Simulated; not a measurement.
**MnPd3 (I4/mmm) at 2 levels of theory**

One geometry, relaxed with PBE; plane waves with PAW potentials, scalar-relativistic. Collinear spin, ending at 0.0 μB a primitive cell. Gaps are the least over mesh and band path; pressure is positive in compression.

```yaml
crystal:
  lattice:
    - [-1.95787, 1.95787, 7.86865]
    - [1.95787, -1.95787, 7.86865]
    - [1.95787, 1.95787, -7.86865]
  atoms:
    - { symbol: Mn, position: [0.12497, 0.12497, 0.00000] }
    - { symbol: Mn, position: [0.87503, 0.87503, 0.00000] }
    - { symbol: Pd, position: [0.75000, 0.25000, 0.50000] }
    - { symbol: Pd, position: [0.25000, 0.75000, 0.50000] }
    - { symbol: Pd, position: [0.50000, 0.00000, 0.50000] }
    - { symbol: Pd, position: [0.00000, 0.50000, 0.50000] }
    - { symbol: Pd, position: [0.37508, 0.37508, 0.00000] }
    - { symbol: Pd, position: [0.62492, 0.62492, 0.00000] }
```

| level | cutoff (eV) | k mesh | gap (eV) | pressure (GPa) | largest moment (μB) |
| --- | --- | --- | --- | --- | --- |
| PBE | 420 | 14×14×14 | 0 | 0.0 | 3.94 |

What comes out on the same cell with LDA?

```tsv
level	cutoff (eV)	k mesh	gap (eV)	pressure (GPa)	largest moment (μB)
LDA	420	14×14×14	0	-14.1	3.83
```

It was relaxed from a cell as deposited in COD.

Run times: 3 of the runs behind this (inputs of 8 atoms) took 8.2 to 20 min of wall time each, on 4 threads of Arm Neoverse V1. Among them: LDA single point, 11 min; PBE cell relaxation, 20 min. Each time covers all that its run computed. The hosts were shared, and the program was a development build.
